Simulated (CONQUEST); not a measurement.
Wanted: the native input for a CONQUEST 1.3 run.

| Property | Result |
| --- | --- |
| Task | single point |
| Functional | BP86 |
| Potentials or basis | PseudoDojo NC LDA, SZ, grid cutoff 150 Ha |
| k mesh | 8 × 8 × 5 |
| Occupations | fermi-dirac, width 0.1 eV |
| Spin | collinear spin, ferromagnetic start |
| Starting moments | [3.0, 0.0, 0.0] μB |
| Solver | diagonalisation |
| SCF tolerance | 1e-06 |

FeSi2 (Linzhiite):

```
Fe Si
1.0
     2.68400    0.00000    0.00000
     0.00000    2.68400    0.00000
     0.00000    0.00000    5.12800
Fe Si
1 2
Direct
  0.02046 0.00686 0.00486
  0.48380 0.49229 0.28736
  0.48557 0.51074 0.72177
```

The cell isn't the ideal one: atoms moved at random, drawn with an rms of 0.1 Å.

One way to write it, as run:

Conquest_input

```
IO.Title FeSi2
IO.Coordinates coords.dat
IO.FractionalAtomicCoords T
IO.Iprint 2
IO.Iprint_init 1
General.NumberOfSpecies 2
General.PseudopotentialType hamann
General.FunctionalType -106132
General.DifferentFunctional T
AtomMove.TypeOfRun static
AtomMove.FullStress T
Grid.GridCutoff 150
DM.SolutionMethod diagon
Diag.MPMesh T
Diag.GammaCentred T
Diag.MPMeshX 8
Diag.MPMeshY 8
Diag.MPMeshZ 5
Diag.kT 0.00367493
minE.SCTolerance 1e-6
SC.MaxIters 100
IO.AtomChargeOutput T
Spin.SpinPolarised T
Spin.FixSpin F
SC.LinearMixingFactor 0.3
SC.MaxPulay 8
%block ChemicalSpeciesLabel
1 55.850 Fe
2 28.090 Si
%endblock
%block Fe
Atom.SpinNeUp 9.5000
Atom.SpinNeDn 6.5000
%endblock
%block Si
Atom.SpinNeUp 2.0000
Atom.SpinNeDn 2.0000
%endblock
```

coords.dat

```
    5.0720249185     0.0000000000     0.0000000000
    0.0000000000     5.0720249185     0.0000000000
    0.0000000000     0.0000000000     9.6905155671
3
  0.0204640000   0.0068590000   0.0048590000 1 T T T
  0.4837960000   0.4922930000   0.2873590000 2 T T T
  0.4855670000   0.5107380000   0.7217690000 2 T T T
```

Potentials or basis: PseudoDojo NC LDA, SZ, grid cutoff 150 Ha.

Launch:

```sh
$ Conquest
```

It gave:

```
Pressure               : 37.6 GPa
Largest force          : 0.633 eV/Å
Band gap on the k mesh : none (metal or under the smearing width)
Net moment             : 0.17 μB per cell
Site moments           : Fe +0.18; Si -0.01 μB
Mulliken charges       : Fe +0.73; Si -0.37 e
```

Caveat: the potentials were made for another functional, which shifts forces and pressure; the atomic basis is small; Mulliken charges move with the basis; the basis of atomic orbitals isn't converged, which shifts pressures, moduli and gaps.

Wall time 43 s on 1 thread of AMD EPYC 9R45 96-Core Processor (Zen 5), with other jobs on the host, peak memory 0.39 GiB.
